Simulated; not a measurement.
Theory: DFT PBE, scalar-relativistic, plane waves, PAW. All cells share a 420 eV cutoff and Γ-centred k meshes spaced at most about 0.3 Å⁻¹ (2π included). No spin polarisation.

Temperature and zero-point effects are left out.

Two relaxed structures of BaMgF₄:

1.

```yaml
crystal:
  lattice:
    - [3.84588, 0.00000, 0.00000]
    - [0.00000, 3.84588, 0.00000]
    - [0.00000, 0.00000, 6.35791]
  atoms:
    - { symbol: Ba, position: [0.50000, 0.50000, 0.50000] }
    - { symbol: Mg, position: [0.00000, 0.00000, 0.00000] }
    - { symbol: F, position: [0.00000, 0.00000, 0.68223] }
    - { symbol: F, position: [0.50000, 0.00000, 0.00000] }
    - { symbol: F, position: [0.00000, 0.50000, 0.00000] }
    - { symbol: F, position: [0.00000, 0.00000, 0.31777] }
```

2.

```yaml
crystal:
  lattice:
    - [2.07246, -7.45470, 0.00000]
    - [2.07246, 7.45470, 0.00000]
    - [0.00000, 0.00000, 5.91584]
  atoms:
    - { symbol: Ba, position: [0.15154, 0.84847, 0.95637] }
    - { symbol: Ba, position: [0.84847, 0.15154, 0.45637] }
    - { symbol: Mg, position: [0.58337, 0.41663, 0.50008] }
    - { symbol: Mg, position: [0.41663, 0.58337, 0.00008] }
    - { symbol: F, position: [0.69602, 0.30398, 0.68829] }
    - { symbol: F, position: [0.30398, 0.69602, 0.18829] }
    - { symbol: F, position: [0.66077, 0.33923, 0.22971] }
    - { symbol: F, position: [0.33923, 0.66077, 0.72971] }
    - { symbol: F, position: [0.52821, 0.47179, 0.81906] }
    - { symbol: F, position: [0.47179, 0.52821, 0.31906] }
    - { symbol: F, position: [0.07930, 0.92070, 0.51569] }
    - { symbol: F, position: [0.92070, 0.07930, 0.01569] }
```

Question: Which form is favoured at zero pressure, and by what margin per atom?

Answer: Cell 2 is lower, by 259 meV/atom. Cell 1 has space group P4/mmm (No. 123), 15.7 Å³/atom and a gap of 3.21 eV on its mesh; cell 2 has space group Cmc2_1 (No. 36), 15.2 Å³/atom and a gap of 6.85 eV. Counting F atoms around Ba and Mg (those within 1.25 times the shortest such distance or 1.15 times the sum of covalent radii), cell 1 has Ba 8, Mg 6 and cell 2 has Ba 9, Mg 6. Origin: cell 1, invented; cell 2, reached from a measured cell (COD), among other starts.

Kohn–Sham gaps at this level usually fall short of measured ones. Cells relaxed within their symmetry can be saddle points.
